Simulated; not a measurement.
# CuO (Tenorite): the effect of functional

The system is CuO (Tenorite).

```
Cu O
1.0
     2.31296   -1.69024    0.00000
     2.31296    1.69024    0.00000
    -0.84892    0.00000    4.99106
Cu O
2 2
Direct
  0.49680 0.00320 0.50000
  0.00320 0.49680 0.00000
  0.40560 0.57140 0.75370
  0.57140 0.40560 0.25370
```

The cell isn't the ideal one: volume scaled by 0.96.

Alike in all runs:

```yaml
Program: an electronic-structure code
Task: single point
Potentials_or_basis: all-electron LAPW, scalar-relativistic
Cutoff: 439 eV (chosen from the basis error)
Basis_error_allowed: 0.002 eV/atom
k_mesh: 10 × 10 × 5
Occupations: fermi-dirac, width 0.05 eV
Spin: no spin polarisation
```

```csv
functional,pressure (GPa),largest force (eV/Å)
LDA,?,?
PBEsol,5.0,0.85
r2SCAN,6.7,0.87
```

Q: What does the run with functional LDA give?

A: Pressure -2.1 GPa; largest force 0.81 eV/Å.

Caveats: the run has no spin polarisation.

Wall time of the runs with 4 atoms in the input: LDA single point, 83 s; PBEsol single point, 1.7 min; r2SCAN single point, 2 min. They ran on 2 threads of AMD EPYC 7R43 (Zen 3). The times give a sense of scale, and aren't a controlled comparison. The hosts were shared, and the program was a development build.
